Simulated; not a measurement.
# Fe2As (P4/nmm): notebook, part 2 of 2

Earlier steps stand in the parts before.

### Step 3. Single point, PBE, collinear spin, ferromagnetic start

The input, input.yaml:

```yaml
crystal:
  lattice:
    - [3.627, 0.0, 0.0]
    - [0.0, 3.627, 0.0]
    - [0.0, 0.0, 5.973]
  atoms:
    - { symbol: As, position: [0.5, 0.0, 0.265] }
    - { symbol: As, position: [0.0, 0.5, 0.735] }
    - { symbol: Fe, position: [0.5, 0.0, 0.67], spin: 3.0 }
    - { symbol: Fe, position: [0.0, 0.5, 0.33], spin: 3.0 }
    - { symbol: Fe, position: [0.5, 0.5, 0.0], spin: 3.0 }
    - { symbol: Fe, position: [0.0, 0.0, 0.0], spin: 3.0 }
hamiltonian:
  xc: pbe
  pseudopotentials: { kind: paw }
magnetization:
  spin_polarized: true
kpoints:
  mp_grid: { grid: [7, 7, 5] }
scf:
  occupations: { method: fermi_dirac, width: 0.05 }
output:
  forces: true
  stress: true
  eigenvalues: true
  write_density: true
  write_potential: true
  elf: true
  volumetric_format: npy
```

Potentials or basis: built-in PAW.

Run with:

```console
dft run input.yaml --threads 2 --pin off --max-ram 5632MiB --backend cpu --events-out ev --progress --plain --runs-dir out
```

Output:

```text
Warning: RAYON_NUM_THREADS=2 ignored (pool sized by the plan → 2); use --threads N
Engine: dft, aarch64-unknown-linux-gnu
Pseudopotentials: kind: paw
Pseudopotential: As, paw, valence charge 15, recommended cutoff 420 eV (normal), As.paw
Pseudopotential: Fe, paw, valence charge 16, recommended cutoff 420 eV (normal), Fe.paw
Functional definition: PBE
  parameter kappa = 0.804
  parameter beta = 0.06672455060314922
  exchange = pbe_x(kappa = kappa, mu = beta*pi^2/3)
  correlation = pbe_c(beta = beta)
Crystal: 6 atoms, lattice volume = 78.576 Å³
Basis set: ecut = 420 eV, 1523 PW (Γ), exchange–correlation on 50×50×80 points (8 copies of the dense FFT grid, shifted against one another)
Bands: 64, of which v1, the nominal top of the filled ones, is band 47 counted from 1 (46 counted from 0)
Symmetry: 16 space group operations
Space group: P4/nmm (ITA 129), of the structure as read, at distance tolerance 4.3e-5 Å
Magnetic group: BNS 129.411 (UNI 1071), of the structure as read, at distance tolerance 4.3e-5 Å
k-points: 30 of 245
Non-local potential: As, projectors of the file, l = 0: 2, l = 1: 2, l = 2: 3, l = 3: 1
Non-local potential: Fe, projectors of the file, l = 0: 3, l = 1: 2, l = 2: 3, l = 3: 1
PAW form: soft (Blöchl's): semilocal exchange-correlation on the pseudo side does not see the compensation charge
PAW one-centre angular grid: As, 590 points (default); XC on 64 Gauss nodes
PAW one-centre angular grid: Fe, 590 points (default); XC on 64 Gauss nodes
Initial density: superposition of atomic densities (chi_scale 0.1, normalization cell)
Starting moments: Σ|m| = 12 μB on 4 of 6 sites
Initial wavefunctions: pseudopotential atomic-orbital guess
Functional: x = pbe(κ = 0.804, μ = 0.2195149727645171), c = pbe(β = 0.06672455060314922)
SCF iter   1: F=—  HF=-27632.006523 eV  |F-HF|=—  |Δ(HF+E_count)|=         —  Δρ=1.09e-1 (↑1.09e-1 ↓7.59e-2)  dr2=3.08e0  dr2_m=5.66e0  M=8.020 μB ∫|m|=8.547 μB  β_m=0.30  ethr=3.10e-3  ⟨swp⟩=5.7  Hψ=12974  notcnv=0  defer=4
Mixer restart at iter 1: flushing history
preconditioner: auto → Kerker (q_TF=auto, 2.811 Å⁻¹)  [metal: Δε(μ)=0.011 eV  Ē_g=8.602 eV  σ=0.050 eV  W_gap=0.05  n_scr=36 (ndim 8)  ℏωp=27.1 eV  f_vac=0.000  D(μ)=7.49/eV (n_scr^D=106)]
spin=Collinear: Kerker preconditioning applied to the charge; magnetization (m = ρ↑ − ρ↓) channel mixes plain (no charge-response kernel on spin).
SCF iter   2: F=—  HF=-27631.942670 eV  |F-HF|=—  |Δ(HF+E_count)|=   6.39e-2  Δρ=6.81e-2 (↑6.59e-2 ↓6.81e-2)  dr2=2.28e0  dr2_m=3.08e0  M=7.840 μB ∫|m|=8.426 μB  β_m=0.63  ethr=3.10e-3  ⟨swp⟩=2.0  Hψ=4964  notcnv=0  defer=393
[... 14 lines left out ...]
SCF iter  16: F=—  HF=-27634.530150 eV  |F-HF|=—  |Δ(HF+E_count)|=   1.78e-7  Δρ=1.76e-5 (↑1.29e-5 ↓1.76e-5)  dr2=7.26e-7  dr2_m=2.29e-8  M=6.643 μB ∫|m|=7.304 μB  β_m=0.93  ethr=6.27e-9  ⟨swp⟩=1.7  Hψ=4267  notcnv=0  defer=383
SCF iter  17: F=—  HF=-27634.530150 eV  |F-HF|=—  |Δ(HF+E_count)|=   2.39e-8  Δρ=5.88e-6 (↑8.46e-7 ↓5.88e-6)  dr2=3.55e-8  dr2_m=6.72e-9  M=6.643 μB ∫|m|=7.304 μB  β_m=0.95  ethr=7.72e-10  ⟨swp⟩=2.0  Hψ=4491  notcnv=0  defer=383
SCF iter  18: F=-27634.530150 eV  HF=-27634.530150 eV  |F-HF|=1.69e-8  |Δ(HF+E_count)|=   2.50e-9  Δρ=3.59e-6 (↑7.24e-7 ↓3.59e-6)  dr2=1.79e-8  dr2_m=1.57e-9  M=6.643 μB ∫|m|=7.304 μB  ethr=3.77e-11  ⟨swp⟩=11.4  Hψ=24652  notcnv=0
SCF 1 converged in 18 iterations: F = -27634.530150 eV  dr2 = 1.79e-8
SCF converged after 18 iterations
Magnetization: 6.6432 μB (50.3216 up, 43.6784 down)
Absolute magnetization: 7.3043 μB (∫|ρ↑−ρ↓|, with the PAW one-centre terms)
Spin contamination: 0.1785 ħ² per cell (⟨S²⟩ above its minimum at these occupations)
Per-site moments (μB) at R_I (Å): [(-0.05338339833841063, 0.9929330456754142), (-0.05338339833841092, 0.992933045675414), (2.336400385435896, 0.9978643125000003), (2.3364003854358963, 0.9978643125), (1.0617561805204379, 0.992933045675414), (1.0617561805204385, 0.992933045675414)]
Free energy (F): -27634.530150 eV
Harris-Foulkes:  -27634.530150 eV  (|F-HF|=1.69e-8)
Internal energy: -27634.475161 eV  (E = F + TS)
E sigma→0 (E₀):  -27634.502655 eV
Entropy (-TS):   -0.054988 eV (-9.165 meV/atom)
Fermi energy:    17.317039 eV
--- Per-component energies (eV) ---
  E_band       = -1218.074099
  E_kinetic    = 1617.402843
  E_local      = -11885.354252  (includes V_loc(G=0)·N_el)
  E_nonlocal   = -456.852803
  E_hartree    = 5509.557134
  E_xc         = -630.662079
  E_vxc        = -767.117577  (∫ρ·V_xc dr)
  E_paw        = -9144.004287  (= ΣΔE_a)
  E_vpaw       = -745.270936  (= ΣTr[D̂ρ^β])
  E_aug_tail   = 0.003530  (compensation charges beyond the density's cutoff)
  E_ewald      = -12644.565247
  E_smearing   = -0.054988  (= −TS)
  E_closure    = -0.000000  (closes the sum)
  Σ components = -27634.530150   (vs F -27634.530150, Δ=0.00e0)
--- Forces (eV/Å), atoms counted from 1 ---
  atom   1  As     0.00000000     0.00000000    -0.04719558
  atom   2  As     0.00000000     0.00000000     0.04719558
  atom   3  Fe     0.00000000     0.00000000     0.25564822
  atom   4  Fe     0.00000000     0.00000000    -0.25564822
  atom   5  Fe     0.00000000     0.00000000     0.00000000
  atom   6  Fe     0.00000000     0.00000000     0.00000000
  max |Σ_I F_I| component: 0.00e0 eV/Å
--- Stress (GPa, compression-positive) ---
       -2.625904       0.000000       0.000000
        0.000000      -2.625904       0.000000
        0.000000       0.000000      -6.208090
  P = ⅓ Tr σ = -3.8200 GPa (-38.200 kbar)
--- Band table (eV; the first three rows and the last of 60) ---
  k-point 0 ↑: bands = ["-71.0470", "-71.0456", "-70.1605", "-70.1190", "-37.1349", "-37.1308", "-37.1210", "-37.1210", "-37.1142", "-37.1142", "-36.3306", "-36.3306", "-36.2148", "-36.1768", "-36.1583", "-36.1583", "-18.8578", "-18.8562", "-18.8554", "-18.8553", "-18.8333", "-18.8333", "-18.8323", "-18.8323", "-18.8273", "-18.8268", "3.4207", "5.1289", "10.1901", "12.4877", "12.7927", "12.7927", "13.4709", "13.8819", "14.0183", "14.2613", "14.5153", "14.5153", "14.5222", "14.5595", "14.5595", "14.9803", "15.0208", "15.6853", "15.9601", "15.9601", "16.5749", "16.6368", "16.6368", "16.8035", "17.8163", "18.5749", "19.4672", "19.4672", "19.4801", "21.5504", "23.6471", "23.9698", "23.9698", "24.2055", "26.5012", "26.5492", "27.9292", "29.1277"]
  k-point 1 ↑: bands = ["-71.0469", "-71.0456", "-70.1605", "-70.1190", "-37.1366", "-37.1291", "-37.1208", "-37.1208", "-37.1145", "-37.1145", "-36.3306", "-36.3306", "-36.2149", "-36.1768", "-36.1583", "-36.1583", "-18.8577", "-18.8562", "-18.8556", "-18.8554", "-18.8336", "-18.8336", "-18.8320", "-18.8320", "-18.8273", "-18.8268", "3.5494", "4.9157", "10.3588", "12.1807", "12.8323", "12.8323", "13.5555", "13.9030", "14.1911", "14.3810", "14.3810", "14.4005", "14.5683", "14.5941", "14.5941", "14.8232", "15.1568", "15.5718", "15.8252", "15.8252", "16.6008", "16.8032", "16.9741", "16.9741", "17.8163", "18.2422", "19.2427", "19.2427", "20.1222", "21.3456", "23.5368", "24.2493", "24.2493", "24.2624", "24.7432", "27.4758", "28.2936", "28.6742"]
  k-point 2 ↑: bands = ["-71.0468", "-71.0457", "-70.1605", "-70.1190", "-37.1383", "-37.1274", "-37.1203", "-37.1203", "-37.1149", "-37.1149", "-36.3306", "-36.3306", "-36.2150", "-36.1768", "-36.1583", "-36.1583", "-18.8574", "-18.8560", "-18.8559", "-18.8556", "-18.8339", "-18.8339", "-18.8318", "-18.8318", "-18.8273", "-18.8267", "3.9109", "4.4259", "10.8130", "11.5136", "12.9075", "12.9075", "13.7874", "13.9418", "14.1116", "14.1552", "14.1552", "14.6962", "14.6990", "14.6990", "14.7762", "14.9732", "15.2453", "15.2683", "15.6348", "15.6348", "16.6398", "16.8024", "17.6042", "17.6042", "17.7958", "17.8163", "18.7177", "18.7177", "20.8958", "21.2205", "23.3996", "23.6717", "24.3199", "24.9059", "24.9059", "26.6154", "27.3580", "27.3580"]
  k-point 29 ↓: bands = ["-68.9080", "-68.9059", "-68.3662", "-68.3662", "-35.1522", "-35.1432", "-35.0215", "-35.0189", "-34.9340", "-34.9248", "-34.5136", "-34.5133", "-34.4991", "-34.4985", "-34.4935", "-34.4933", "-18.8694", "-18.8694", "-18.8629", "-18.8628", "-18.8443", "-18.8443", "-18.8430", "-18.8430", "-18.8344", "-18.8344", "5.6234", "5.6657", "11.0681", "11.2883", "11.9484", "12.2644", "13.1406", "13.1995", "14.7154", "14.7665", "15.3667", "15.4437", "15.9191", "15.9838", "17.0195", "17.0865", "17.1322", "17.2197", "17.3898", "17.4351", "18.0179", "18.0920", "18.1821", "18.2499", "18.3927", "18.6072", "18.9679", "19.1268", "21.7628", "22.1973", "23.3916", "24.0167", "24.0667", "24.7526", "25.4565", "26.2820", "30.9486", "31.1699"]
```

It took 25 s on 2 threads of Arm Neoverse V2, shared host; peak memory 0.58 GiB.

What came out:

```yaml
Free_energy: -27634.5301 eV
Pressure: -3.8 GPa
Largest_force: 0.256 eV/Å
Band_gap_on_the_k_mesh: none (metal or under the smearing width)
Net_moment: 6.64 μB per cell
Absolute_moment: 7.30 μB per cell
Site_moments: As -0.05; Fe +2.34, +1.06 μB
```

Forces in eV/Å, atoms in the order of the input:
```
As   0.000  0.000 -0.047
As   0.000  0.000  0.047
Fe   0.000  0.000  0.256
Fe   0.000  0.000 -0.256
Fe   0.000  0.000  0.000
Fe   0.000  0.000  0.000
```

Stress tensor (GPa, compression positive):
```
-2.63  0.00  0.00
 0.00 -2.63  0.00
 0.00  0.00 -6.21
```

Caveat: only a ferromagnetic start was run, and an antiferromagnetic order may lie lower in energy.

### Step 4. Single point, PBE, collinear spin, antiferromagnetic start

input.yaml: that of step 3 with these lines changed.

```diff
@@ -9,5 +9,5 @@
     - { symbol: Fe, position: [0.5, 0.0, 0.67], spin: 3.0 }
-    - { symbol: Fe, position: [0.0, 0.5, 0.33], spin: 3.0 }
+    - { symbol: Fe, position: [0.0, 0.5, 0.33], spin: -3.0 }
     - { symbol: Fe, position: [0.5, 0.5, 0.0], spin: 3.0 }
-    - { symbol: Fe, position: [0.0, 0.0, 0.0], spin: 3.0 }
+    - { symbol: Fe, position: [0.0, 0.0, 0.0], spin: -3.0 }
 hamiltonian:
@@ -25,5 +25 @@
   eigenvalues: true
-  write_density: true
-  write_potential: true
-  elf: true
-  volumetric_format: npy
```

Potentials or basis: built-in PAW.

Run with:

```console
dft run input.yaml --threads 2 --pin off --max-ram 5632MiB --backend cpu --events-out ev --progress --plain --runs-dir out
```

Output:

```text
Warning: RAYON_NUM_THREADS=2 ignored (pool sized by the plan → 2); use --threads N
[... 131 lines left out ...]
  k-point 2 ↑: bands = ["-71.0468", "-71.0457", "-70.1606", "-70.1190", "-37.1383", "-37.1273", "-37.1203", "-37.1203", "-37.1149", "-37.1149", "-36.3306", "-36.3306", "-36.2150", "-36.1768", "-36.1584", "-36.1584", "-18.8573", "-18.8560", "-18.8559", "-18.8555", "-18.8339", "-18.8339", "-18.8318", "-18.8318", "-18.8272", "-18.8267", "3.9109", "4.4259", "10.8130", "11.5136", "12.9074", "12.9074", "13.7874", "13.9417", "14.1116", "14.1552", "14.1552", "14.6962", "14.6991", "14.6991", "14.7761", "14.9732", "15.2453", "15.2683", "15.6348", "15.6348", "16.6398", "16.8024", "17.6042", "17.6042", "17.7958", "17.8162", "18.7176", "18.7176", "20.8958", "21.2205", "23.3996", "23.6716", "24.3199", "24.9059", "24.9059", "26.6154", "27.3580", "27.3580"]
  k-point 47 ↓: bands = ["-68.9081", "-68.9059", "-68.3662", "-68.3661", "-35.1522", "-35.1433", "-35.0216", "-35.0190", "-34.9341", "-34.9248", "-34.5136", "-34.5133", "-34.4991", "-34.4985", "-34.4935", "-34.4933", "-18.8694", "-18.8694", "-18.8629", "-18.8628", "-18.8443", "-18.8443", "-18.8430", "-18.8430", "-18.8344", "-18.8344", "5.6234", "5.6657", "11.0681", "11.2883", "11.9485", "12.2644", "13.1406", "13.1995", "14.7154", "14.7664", "15.3666", "15.4436", "15.9191", "15.9838", "17.0195", "17.0865", "17.1322", "17.2196", "17.3898", "17.4351", "18.0179", "18.0920", "18.1821", "18.2499", "18.3927", "18.6073", "18.9679", "19.1267", "21.7628", "22.1973", "23.3916", "24.0167", "24.0667", "24.7526", "25.4565", "26.2820", "30.9486", "31.1699"]
```

Wall time 2.3 min (2 threads of Arm Neoverse V2, shared host); peak memory 0.62 GiB.

What came out:

```yaml
Free_energy: -27634.5301 eV
Pressure: -3.8 GPa
Largest_force: 0.256 eV/Å
Band_gap_on_the_k_mesh: none (metal or under the smearing width)
Net_moment: 6.64 μB per cell
Absolute_moment: 7.30 μB per cell
Site_moments: As -0.05; Fe +2.34, +1.06 μB
```

Forces on the atoms (eV/Å):
```
As   0.000  0.000 -0.047
As   0.000  0.000  0.047
Fe   0.000  0.000  0.256
Fe   0.000  0.000 -0.256
Fe   0.000  0.000  0.000
Fe   0.000  0.000  0.000
```

Caveat: the magnetic or orbital state may not be the lowest.

### Step 5. Single point, PBE, collinear spin, ferrimagnetic start

input.yaml: that of step 4 with these lines changed.

```diff
@@ -9,5 +9,5 @@
     - { symbol: Fe, position: [0.5, 0.0, 0.67], spin: 3.0 }
-    - { symbol: Fe, position: [0.0, 0.5, 0.33], spin: -3.0 }
+    - { symbol: Fe, position: [0.0, 0.5, 0.33], spin: -1.5 }
     - { symbol: Fe, position: [0.5, 0.5, 0.0], spin: 3.0 }
-    - { symbol: Fe, position: [0.0, 0.0, 0.0], spin: -3.0 }
+    - { symbol: Fe, position: [0.0, 0.0, 0.0], spin: -1.5 }
 hamiltonian:
```

Run with:

```console
dft run input.yaml --threads 2 --pin off --max-ram 5632MiB --backend cpu --events-out ev --progress --plain --runs-dir out
```

It took 2.2 min on 2 threads of Arm Neoverse V2, shared host; peak memory 0.61 GiB.

Results (log left out):

```
Free energy            : -27634.5301 eV
Pressure               : -3.8 GPa
Largest force          : 0.256 eV/Å
Band gap on the k mesh : none (metal or under the smearing width)
Net moment             : 6.64 μB per cell
Absolute moment        : 7.30 μB per cell
Site moments           : As -0.05; Fe +2.34, +1.06 μB
```

Forces in eV/Å, atoms in the order of the input:
```
As   0.000  0.000 -0.047
As   0.000  0.000  0.047
Fe   0.000  0.000  0.256
Fe   0.000  0.000 -0.256
Fe   0.000  0.000  0.000
Fe   0.000  0.000  0.000
```

Stress tensor (GPa, compression positive):
```
-2.63  0.00  0.00
 0.00 -2.63  0.00
 0.00  0.00 -6.21
```

Levels at points of the mesh, in eV from the Fermi level:
Spin up:
| k point | band 46 | band 47 | band 48 | band 49 | band 50 | band 51 | band 52 | band 53 | band 54 | band 55 |
| --- | --- | --- | --- | --- | --- | --- | --- | --- | --- | --- |
| (0.00, 0.00, 0.00) | -1.36 | -0.74 | -0.68 | -0.68 | -0.51 | 0.50 | 1.26 | 2.15 | 2.15 | 2.16 |
Spin down:
```
           k point  band 42  band 43  band 44  band 45  band 46  band 47
(0.00, 0.00, 0.00)    -0.33    -0.07     0.14     0.34     0.34     0.66
```

Caveat: the magnetic or orbital state may not be the lowest.
